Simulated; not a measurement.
TlI:

```xyz
2
Lattice="4.1980 0.0000 0.0000 0.0000 4.1980 0.0000 0.0000 0.0000 4.1980" Properties=species:S:1:pos:R:3 pbc="T T T"
Tl    0.0000    0.0000    0.0000
I     2.0990    2.0990    2.0990
```

Base run:

- Program: an electronic-structure code
- Functional: HSE06
- Potentials or basis: built-in PAW
- Cutoff: 420 eV (not typed: the program's choice for these potentials)
- k mesh: 4 × 4 × 4
- Occupations: fermi-dirac, width 0.05 eV
- Spin: no spin polarisation

Its results: band gap on the k mesh 2.25 eV, indirect (least direct gap 2.59 eV); pressure 1.1 GPa.

Problem. The run is repeated on the same cell with these changes: functional from HSE06 to PBE0. What comes out?

Solution. Band gap on the k mesh 2.88 eV, indirect (least direct gap 3.21 eV); pressure 1.0 GPa.

Caveats: spin-orbit coupling is left out, which as a rule narrows the gap of such compounds by several tenths of an eV; the PAW data sets come from PBE, with cores solved anew for the run's functional, which leaves a small shift of forces and pressure; the thresholds are loose for stress.

Wall time of the runs with 2 atoms in the input: HSE06 band structure, 20 s; PBE0 band structure, 34 s. They ran on one NVIDIA H100 GPU, with 2 threads of AMD EPYC 7R13 (Zen 3). Each time covers all that its run computed. The hosts were shared with other jobs. The program was a development build.
